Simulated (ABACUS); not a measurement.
An input for ABACUS 3.10.1 (NiS):

run_abacus.py

```python
"""Relaxation by an ASE optimiser with ABACUS as a small file-based calculator."""
import re
import subprocess
import numpy as np
from ase.calculators.calculator import Calculator, all_changes
from ase.filters import FrechetCellFilter
from ase.io import read
from ase.optimize import FIRE
from ase.stress import full_3x3_to_voigt_6_stress
from ase.units import Bohr, GPa

atoms = read("NiS.cif")
atoms = atoms[(-atoms.numbers).argsort(kind="stable")]  # ABACUS lists atoms element by element
pseudo = {'Ni': 'Ni.upf', 'S': 'S.upf'}
orbital = {}
magmoms = [1.0, 1.0, 0.0, 0.0]
kmesh = [6, 6, 4]
params = {
    'suffix': 'NiS',
    'calculation': 'scf',
    'basis_type': 'pw',
    'pseudo_dir': './',
    'symmetry': 1,
    'dft_functional': 'revpbe',
    'ecutwfc': 98,
    'pseudo_rcut': 7,
    'nspin': 2,
    'nbands': 30,
    'ks_solver': 'dav',
    'smearing_method': 'fd',
    'smearing_sigma': 0.00367493,
    'scf_thr': 1e-08,
    'scf_nmax': 100,
    'mixing_type': 'broyden',
    'mixing_beta': 0.4,
    'cal_force': 1,
    'cal_stress': 1,
    'vdw_method': 'd4',
    'kpar': 4,
}

def write_input(atoms):
    symbols = atoms.get_chemical_symbols()
    elements = list(dict.fromkeys(symbols))
    lines = ["ATOMIC_SPECIES"] + [f"{e} {atoms.get_masses()[symbols.index(e)]:.4f} {pseudo[e]}" for e in elements]
    if orbital:
        lines += ["", "NUMERICAL_ORBITAL"] + [orbital[e] for e in elements]
    lines += ["", "LATTICE_CONSTANT", f"{1 / Bohr:.10f}", "", "LATTICE_VECTORS"]
    lines += [" ".join(f"{x:.10f}" for x in v) for v in atoms.cell]
    lines += ["", "ATOMIC_POSITIONS", "Direct"]
    for e in elements:
        lines += ["", e, "0.0", str(symbols.count(e))]
        for i, p in enumerate(atoms.get_scaled_positions(wrap=False)):
            if symbols[i] == e:
                mag = "" if magmoms is None else " mag " + " ".join(str(x) for x in (magmoms[i] if isinstance(magmoms[i], list) else [magmoms[i]]))
                lines.append(" ".join(f"{x:.10f}" for x in p) + " 1 1 1" + mag)
    open("STRU", "w").write("\n".join(lines) + "\n")
    open("KPT", "w").write("K_POINTS\n0\nGamma\n%d %d %d 0 0 0\n" % tuple(kmesh))
    open("INPUT", "w").write("INPUT_PARAMETERS\n" + "".join(f"{k:<20s}{v}\n" for k, v in params.items()))

class Abacus(Calculator):
    implemented_properties = ["energy", "free_energy", "forces", "stress"]

    def calculate(self, atoms=None, properties=("energy",), system_changes=all_changes):
        super().calculate(atoms, properties, system_changes)
        write_input(self.atoms)
        subprocess.run(['mpirun', '-np', '4', 'abacus'], check=True)
        log = open("OUT.NiS/running_scf.log").read()
        if "charge density convergence is achieved" not in log:
            raise RuntimeError("SCF not converged")
        rows = lambda title, n: np.array([l.split()[-3:] for l in log.split(title)[-1].split("\n")[2:2 + n]], float)
        energy = float(re.findall(r"FINAL_ETOT_IS (\S+)", log)[-1])
        stress = -rows("TOTAL-STRESS", 3) / 10 * GPa  # ABACUS prints kbar, compression positive
        self.results = dict(energy=energy, free_energy=energy, forces=rows("TOTAL-FORCE", len(self.atoms)), stress=full_3x3_to_voigt_6_stress(stress))

atoms.calc = Abacus()
opt = FIRE(FrechetCellFilter(atoms), logfile="opt.log", trajectory="relax.traj")
print("optimiser converged:", opt.run(fmax=0.03, steps=60))
```

Contents of NiS.cif:

```cif
data_NiS
_cell_length_a 3.42500000
_cell_length_b 3.42500000
_cell_length_c 5.34000000
_cell_angle_alpha 90.00000000
_cell_angle_beta 90.00000000
_cell_angle_gamma 120.00000000
_space_group_name_H-M_alt 'P1'
_space_group_name_Hall 'P 1'
_space_group_IT_number 1
loop_
_space_group_symop_operation_xyz
'x,y,z'
loop_
_atom_site_label
_atom_site_type_symbol
_atom_site_symmetry_multiplicity
_atom_site_Wyckoff_symbol
_atom_site_fract_x
_atom_site_fract_y
_atom_site_fract_z
_atom_site_occupancy
Ni1 Ni 1 a 0.0000000000 0.0000000000 0.5000000000 1
Ni2 Ni 1 a 0.0000000000 0.0000000000 0.0000000000 1
S1 S 1 a 0.6666666667 0.3333333333 0.7500000000 1
S2 S 1 a 0.3333333333 0.6666666667 0.2500000000 1
```

Potentials or basis: PseudoDojo NC SR 0.4.1 PBE standard, plane waves.

Launch:

```console
$ OMP_NUM_THREADS=1 python run_abacus.py > log
```

Task: What does the program do with it?

Result: The run stopped without a result. It printed:

running log:

```text
ABACUS v3.10.1

               Atomic-orbital Based Ab-initio Computation at UStc

 !!!!!!!!!!!!!!!!!!!!!!!!!!!!!!!!!!!!!!!!!!!!!!!!!!!!!!!!!
                         NOTICE
 !!!!!!!!!!!!!!!!!!!!!!!!!!!!!!!!!!!!!!!!!!!!!!!!!!!!!!!!!

 vdw_cutoff_radius <= 0 is not allowd
 CHECK IN FILE : OUT.NiS/warning.log

 !!!!!!!!!!!!!!!!!!!!!!!!!!!!!!!!!!!!!!!!!!!!!!!!!!!!!!!!!
                         NOTICE
 !!!!!!!!!!!!!!!!!!!!!!!!!!!!!!!!!!!!!!!!!!!!!!!!!!!!!!!!!
```

Cost: the revPBE+D4 cell relaxation behind this (4 atoms in its input) lasted 1.6 s of wall time on 4 MPI ranks of Intel Xeon 6975P-C (Granite Rapids). The host was shared with other jobs, which can slow a run.
